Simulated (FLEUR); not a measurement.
# YHg (Pm-3m) in FLEUR: convergence with k mesh

Aim: find how far k mesh must go before the results for YHg settle, at PBEsol. This setting moves, with any that are tied to it; all else stays.

Program: FLEUR MaX-R8.1 (later development tree). These are calculated values, not measurements. Logs are shortened: lines on timing, memory, paths and dates and some standing lists are left out, and cuts for length are marked.

## (1) The structure

Symmetry: Pm-3m, No. 221, cubic system. Conventional cell: a = 3.680 Å, b = 3.680 Å, c = 3.680 Å, α = 90.00°, β = 90.00°, γ = 90.00°. Around Hg (site symmetry m-3m) lie 8 Y at 3.19 Å. Y (site symmetry m-3m) is surrounded by 8 Hg at 3.19 Å.

## (2) With k mesh 2 × 2 × 2

The input, inp.xml:

```xml
<?xml version="1.0" encoding="UTF-8" standalone="no"?>
<fleurInput fleurInputVersion="0.39">
   <comment>
      YHg                                                                                                 
   </comment>
   <calculationSetup>
      <cutoffs Kmax="3.8" Gmax="11.8" GmaxXC="11.8" numbands="0"/>
      <scfLoop itmax="60" minDistance="0.00001" maxIterBroyd="15" imix="Anderson" alpha="0.05" precondParam="0.0" spinf="2.0" sdNocoIR="T"/>
      <coreElectrons ctail="T" frcor="F" kcrel="0" coretail_lmax="0"/>
      <xcFunctional name="PBEs" relativisticCorrections="F"/>
      <magnetism jspins="1"/>
      <soc l_soc="F" theta="0.0" phi="0.0" spav="F"/>
      <expertModes spex="0" secvar="F"/>
      <geometryOptimization l_f="T" forcealpha="1.0" forcemix="BFGS" epsdisp="0.0005" epsforce="0.0002"/>
      <ldaU l_linMix="F" mixParam="0.05" spinf="1.0"/>
   </calculationSetup>
   <cell>
      <bzIntegration valenceElectrons="31.0" mode="hist" fermiSmearingEnergy="0.00183747">
         <kPointListSelection listName="default-1"/>
         <!-- k-points included here -->
         <xi:include xmlns:xi="http://www.w3.org/2001/XInclude" href="kpts.xml"> </xi:include>
      </bzIntegration>
      <!-- symmetry operations included here -->
      <xi:include xmlns:xi="http://www.w3.org/2001/XInclude" href="sym.xml"> </xi:include>
      <bulkLattice scale="1.0">
         <bravaisMatrix>
            <row-1>    6.9541921385279997     0.0000000000000000     0.0000000000000000</row-1>
            <row-2>    0.0000000000000000     6.9541921385279997     0.0000000000000000</row-2>
            <row-3>    0.0000000000000000     0.0000000000000000     6.9541921385279997</row-3>
         </bravaisMatrix>
      </bulkLattice>
   </cell>
   <atomSpecies>
      <species name="Mercury (Hg)" element="Hg" atomicNumber="80">
         <mtSphere radius="2.66" gridPoints="879" logIncrement="0.015"/>
         <atomicCutoffs lmax="11" lnonsphr="8"/>
         <electronConfig flipSpins="F">
            <coreConfig>(1s1/2) (2s1/2) (2p1/2) (2p3/2) (3s1/2) (3p1/2) (3p3/2) (4s1/2) (3d3/2) (3d5/2) (4p1/2) (4p3/2) (4d3/2) (4d5/2) (4f5/2) (4f7/2)</coreConfig>
            <valenceConfig>(5s1/2) (5p1/2) (5p3/2) (6s1/2) (5d3/2) (5d5/2)</valenceConfig>
         </electronConfig>
         <energyParameters s="6" p="6" d="5" f="5"/>
         <lo type="SCLO" l="0" n="5" eDeriv="0"/>
         <lo type="SCLO" l="1" n="5" eDeriv="0"/>
         <lo type="SCLO" l="1" n="5" eDeriv="1"/>
         <lo type="SCLO" l="2" n="5" eDeriv="2"/>
         <lo type="SCLO" l="3" n="5" eDeriv="2"/>
      </species>
      <species name="Yttrium (Y)" element="Y" atomicNumber="39">
         <mtSphere radius="2.66" gridPoints="879" logIncrement="0.014"/>
         <atomicCutoffs lmax="11" lnonsphr="8"/>
         <electronConfig flipSpins="F">
            <coreConfig>(1s1/2) (2s1/2) (2p1/2) (2p3/2) (3s1/2) (3p1/2) (3p3/2) (3d3/2) (3d5/2)</coreConfig>
            <valenceConfig>(4s1/2) (4p1/2) (4p3/2) (5s1/2) (4d3/2) (4d5/2)</valenceConfig>
            <stateOccupation state="(4d3/2)" spinUp="0.200000" spinDown="0.200000"/>
            <stateOccupation state="(4d5/2)" spinUp="0.300000" spinDown="0.300000"/>
         </electronConfig>
         <energyParameters s="5" p="5" d="4" f="4"/>
         <lo type="SCLO" l="0" n="4" eDeriv="0"/>
         <lo type="SCLO" l="1" n="4" eDeriv="0"/>
         <lo type="SCLO" l="1" n="4" eDeriv="1"/>
         <lo type="SCLO" l="2" n="4" eDeriv="2"/>
         <lo type="SCLO" l="3" n="4" eDeriv="2"/>
      </species>
   </atomSpecies>
   <atomGroups>
      <atomGroup species="Mercury (Hg)">
         <relPos label="                   1">.0000000000 .0000000000 .0000000000</relPos>
         <force calculate="T" relaxXYZ="TTT"/>
      </atomGroup>
      <atomGroup species="Yttrium (Y)">
         <relPos label="                   2">1.000/2.000 1.000/2.000 1.000/2.000</relPos>
         <force calculate="T" relaxXYZ="TTT"/>
      </atomGroup>
   </atomGroups>
   <output dos="F" band="F" slice="F">
      <checks vchk="F" cdinf="F"/>
      <bandDOS minEnergy="-.5*Htr" maxEnergy="0.5*Htr" sigma="0.015" storeEVData="T"/>
      <vacuumDOS vacdos="F" integ="F" star="F" nstars="0" locx1="0.0" locy1="0.0" locx2="0.0" locy2="0.0" nstm="0" tworkf="0.0"/>
      <unfoldingBand unfoldBand="F" supercellX="1" supercellY="1" supercellZ="1"/>
      <plotting iplot="0" polar="F">
         <plot TwoD="T" vec1="  1.0  0.0  0.0" vec2="  0.0  1.0  0.0" vec3="  0.0  0.0  1.0" zero="  0.0  0.0  0.0" file="plot"/>
      </plotting>
      <chargeDensitySlicing numkpt="0" minEigenval="0.0" maxEigenval="0.0" nnne="0" pallst="F"/>
      <specialOutput eonly="F"/>
      <moessbauerParams electricFieldGradient="T" isomerShift="T" coreHyperfine="T" valenceHyperfine="T"/>
      <magneticCircularDichroism mcd="F" energyLo="-10.0" energyUp="0.0"/>
   </output>
  <!-- We include the file relax.xml here to enable relaxations (see documentation) -->
  <xi:include xmlns:xi="http://www.w3.org/2001/XInclude" href="relax.xml"> <xi:fallback/> </xi:include>
</fleurInput>
```

The input, crystal.txt:

```
YHg
&input cartesian=F /
3.6800000000  0.0000000000  0.0000000000
0.0000000000  3.6800000000  0.0000000000
0.0000000000  0.0000000000  3.6800000000
1.8897261246
1.0 1.0 1.0

2
80 0.0000000000  0.0000000000  0.0000000000
39 0.5000000000  0.5000000000  0.5000000000

&kpt div1=2 div2=2 div3=2 gamma=T /
```

Potentials or basis: all-electron, FLAPW.

Command:

```console
$ inpgen -f crystal.txt -profile fastHighL
$ # inp.xml edited to the form shown
$ fleur_MPI
```

Output:

```text
Welcome to FLEUR        (www.flapw.de)
      MaX-Release 8.1          (www.max-centre.eu)

 ========== k-point set info ==========
 Selected k-point list: default-1
 k-point list type: mesh
 2 x 2 x 2
 Number of k points: 4

 ------------Calculation Setup---------------------------
 Number of MPI-tasks      :            1
 Number of PE/node        :            1
 Number of OMP-threads    :            1
 Most efficient MPI parallelization for:
           1           2           4
 Additional eigenvalue parallelization possible
 Number of basis functions:          390
 Approximate size of matrices (H+S) per k-point:         0.002 GB
 --------------------------------------------------------
 Iteration:     1   Distance:      10.28342796 me/bohr^3
 Iteration:     2   Distance:       9.32679185 me/bohr^3
 Iteration:     3   Distance:       4.54328470 me/bohr^3
 Iteration:     4   Distance:       1.97090264 me/bohr^3
 Iteration:     5   Distance:       1.65003895 me/bohr^3
 Iteration:     6   Distance:       1.02470590 me/bohr^3
 Iteration:     7   Distance:       0.68046934 me/bohr^3
 Iteration:     8   Distance:       0.06417131 me/bohr^3
 Iteration:     9   Distance:       0.06265248 me/bohr^3
 Iteration:    10   Distance:       0.03052825 me/bohr^3
 Iteration:    11   Distance:       0.01684830 me/bohr^3
 Iteration:    12   Distance:       0.00256000 me/bohr^3
 Iteration:    13   Distance:       0.00071242 me/bohr^3
 Iteration:    14   Distance:       0.00056361 me/bohr^3
 Iteration:    15   Distance:       0.00002259 me/bohr^3
 Iteration:    16   Distance:       0.00002107 me/bohr^3
 Iteration:    17   Distance:       0.00000951 me/bohr^3

 ********************************************************************
 Run finished successfully
 Stop message:
   Structural relaxation: Done
 ********************************************************************
```

It took 20 s on 1 thread of Arm Neoverse V1, shared host; peak memory 0.07 GiB.

Results:

* Free energy: -626957.4203 eV
* Band gap on the k mesh: none (metal or under the smearing width)
* Valence electrons inside the program's atomic spheres: Hg 18.82; Y 8.70 (radii Hg 2.66, Y 2.66 bohr)

## (3) With k mesh 3 × 3 × 3

inp.xml is that of step 2.

crystal.txt, as its differences from that of step 2:

```diff
@@ -12,2 +12,2 @@
 
-&kpt div1=2 div2=2 div3=2 gamma=T /
+&kpt div1=3 div2=3 div3=3 gamma=T /
```

Potentials or basis: all-electron, FLAPW.

Command:

```console
$ inpgen -f crystal.txt -profile fastHighL
$ # inp.xml edited to the form shown
$ fleur_MPI
```

Run time: 18 s. Hardware: 1 thread of Arm Neoverse V1, shared host; peak memory 0.07 GiB.

Results:

```yaml
Free_energy: -626957.0853 eV
Band_gap_on_the_k_mesh: none (metal or under the smearing width)
Valence_electrons_inside_the_program's_atomic_spheres: Hg 18.76; Y 8.86 (radii Hg 2.66, Y 2.66 bohr)
```

## (4) With k mesh 4 × 4 × 4

inp.xml is that of step 3.

crystal.txt, as its differences from that of step 3:

```diff
@@ -12,2 +12,2 @@
 
-&kpt div1=3 div2=3 div3=3 gamma=T /
+&kpt div1=4 div2=4 div3=4 gamma=T /
```

Command:

```console
$ inpgen -f crystal.txt -profile fastHighL
$ # inp.xml edited to the form shown
$ fleur_MPI
```

Run time: 30 s. Hardware: 1 thread of Arm Neoverse V1, shared host; peak memory 0.07 GiB.

What came out:

| Property | Result |
| --- | --- |
| Free energy | -626957.0416 eV |
| Band gap on the k mesh | none (metal or under the smearing width) |
| Valence electrons inside the program's atomic spheres | Hg 18.76; Y 8.87 (radii Hg 2.66, Y 2.66 bohr) |

## (5) With k mesh 5 × 5 × 5

inp.xml is that of step 4.

crystal.txt, as its differences from that of step 4:

```diff
@@ -12,2 +12,2 @@
 
-&kpt div1=4 div2=4 div3=4 gamma=T /
+&kpt div1=5 div2=5 div3=5 gamma=T /
```

Command:

```console
$ inpgen -f crystal.txt -profile fastHighL
$ # inp.xml edited to the form shown
$ fleur_MPI
```

It took 30 s on 1 thread of Arm Neoverse V1, shared host; peak memory 0.07 GiB.

Results:

| Quantity | Value |
| --- | --- |
| Free energy | -626957.0755 eV |
| Band gap on the k mesh | none (metal or under the smearing width) |
| Valence electrons inside the program's atomic spheres | Hg 18.75; Y 8.86 (radii Hg 2.66, Y 2.66 bohr) |

## (6) With k mesh 6 × 6 × 6

inp.xml is that of step 5.

crystal.txt, as its differences from that of step 5:

```diff
@@ -12,2 +12,2 @@
 
-&kpt div1=5 div2=5 div3=5 gamma=T /
+&kpt div1=6 div2=6 div3=6 gamma=T /
```

Potentials or basis: all-electron, FLAPW.

Command:

```console
$ inpgen -f crystal.txt -profile fastHighL
$ # inp.xml edited to the form shown
$ fleur_MPI
```

Wall time 42 s (1 thread of Arm Neoverse V1, shared host); peak memory 0.07 GiB.

Results:

```
Free energy                                           : -626957.1375 eV
Band gap on the k mesh                                : none (metal or under the smearing width)
Valence electrons inside the program's atomic spheres : Hg 18.76; Y 8.85 (radii Hg 2.66, Y 2.66 bohr)
```

## (7) With k mesh 7 × 7 × 7

inp.xml is that of step 6.

crystal.txt, as its differences from that of step 6:

```diff
@@ -12,2 +12,2 @@
 
-&kpt div1=6 div2=6 div3=6 gamma=T /
+&kpt div1=7 div2=7 div3=7 gamma=T /
```

Command:

```console
$ inpgen -f crystal.txt -profile fastHighL
$ # inp.xml edited to the form shown
$ fleur_MPI
```

Wall time 42 s (1 thread of Arm Neoverse V1, shared host); peak memory 0.07 GiB.

What came out:

```yaml
Free_energy: -626957.1410 eV
Band_gap_on_the_k_mesh: none (metal or under the smearing width)
Valence_electrons_inside_the_program's_atomic_spheres: Hg 18.77; Y 8.84 (radii Hg 2.66, Y 2.66 bohr)
```

## (8) With k mesh 9 × 9 × 9

inp.xml is that of step 7.

crystal.txt, as its differences from that of step 7:

```diff
@@ -12,2 +12,2 @@
 
-&kpt div1=7 div2=7 div3=7 gamma=T /
+&kpt div1=9 div2=9 div3=9 gamma=T /
```

Command:

```console
$ inpgen -f crystal.txt -profile fastHighL
$ # inp.xml edited to the form shown
$ fleur_MPI
```

Wall time 64 s (1 thread of Arm Neoverse V1, shared host); peak memory 0.07 GiB.

Results:

```
Free energy                                           : -626957.1310 eV
Band gap on the k mesh                                : none (metal or under the smearing width)
Valence electrons inside the program's atomic spheres : Hg 18.76; Y 8.84 (radii Hg 2.66, Y 2.66 bohr)
```

## (9) With k mesh 10 × 10 × 10

inp.xml is that of step 8.

crystal.txt, as its differences from that of step 8:

```diff
@@ -12,2 +12,2 @@
 
-&kpt div1=9 div2=9 div3=9 gamma=T /
+&kpt div1=10 div2=10 div3=10 gamma=T /
```

Potentials or basis: all-electron, FLAPW.

Command:

```console
$ inpgen -f crystal.txt -profile fastHighL
$ # inp.xml edited to the form shown
$ fleur_MPI
```

Run time: 1.7 min. Hardware: 1 thread of Arm Neoverse V1, shared host; peak memory 0.07 GiB.

Results:

| Item | Value |
| --- | --- |
| Free energy | -626957.1249 eV |
| Band gap on the k mesh | none (metal or under the smearing width) |
| Valence electrons inside the program's atomic spheres | Hg 18.76; Y 8.84 (radii Hg 2.66, Y 2.66 bohr) |

## (10) Result

| k mesh | energy less the tightest run, at zero smearing (meV/atom) | SCF cycles | CPU time (s) | peak memory (GiB) |
| --- | --- | --- | --- | --- |
| 2 × 2 × 2 | -143.04 | 18 | 20 | 0.07 |
| 3 × 3 × 3 | 23.00 | 16 | 18 | 0.07 |
| 4 × 4 × 4 | 42.74 | 18 | 30 | 0.07 |
| 5 × 5 × 5 | 28.27 | 18 | 30 | 0.07 |
| 6 × 6 × 6 | -5.73 | 16 | 42 | 0.07 |
| 7 × 7 × 7 | -9.55 | 16 | 42 | 0.07 |
| 9 × 9 × 9 | -3.64 | 16 | 64 | 0.07 |
| 10 × 10 × 10 | 0.00 | 18 | 100 | 0.07 |

Not settled before the last step: the energy (to 1 meV/atom). Meshes of other sizes hit other points, so gaps and Fermi surfaces needn't settle smoothly. The tightest run that finished is the yardstick and may itself not be fully converged.
